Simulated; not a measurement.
The elements of this relaxed crystal are hidden behind letters.

```
lattice vectors (Å)
   2.9253    0.0000    0.0000
  -1.4627    2.5334    0.0000
   0.0000    0.0000    3.9126
fractional positions
X 0.6667 0.3333 0.5000
Z 0.0000 0.0000 0.8182
Z 0.0000 0.0000 0.1818
```

Theory: DFT PBE, scalar-relativistic, plane waves, PAW. Settings of the last relaxation (3-atom cell): 420 eV, 12×12×8 k points, Gaussian smearing of 0.02 eV, no spin polarisation.

- Space group: P-6m2 (No. 187)
- Conventional cell: a = 2.925 Å, c = 3.913 Å
- Volume per atom: 9.67 Å³
- Density: 12.13 g/cm³
- Formation energy: −0.255 eV/atom
- Gap on the 12×12×8 mesh of the 3-atom cell: 1.11 eV

Energies are uncorrected and count from the elements' standard states at the same level.

Task: X is a d-block element of period 6 and Z is a p-block element of period 2. Which elements are they?

Result: X = W, Z = N, so the formula is WN2. Density times volume gives a mean mass of 12.13 × 9.67/1.6605 = 70.6 u per atom, and this set has 70.6 u. W has 6 N at 2.10 Å and 6 W at 2.93 Å; N is surrounded by 1 N at 1.42 Å and 3 W at 2.10 Å. Other sets within the hints have nearly the same mass, so mass alone doesn't settle it; this one was computed.

Spin–orbit coupling, which can matter for W, is left out. Kohn–Sham gaps at this level usually fall short of measured ones. A structure relaxed within its symmetry needn't be a true minimum.

Wall-clock times with 3 atoms in the input, where recorded: PBE single point, 2.8 s; PBE cell relaxation, 79 s. They ran on one thread of Intel Xeon at 2.5 GHz (Skylake/Cascade Lake). Launch command: `dft run input.yaml --threads 1 --pin off --max-ram 2560MiB --backend cpu --events-out ev --progress --plain --runs-dir out`. Each time covers all that its run computed. The hosts were shared with other jobs. The program was a development build.
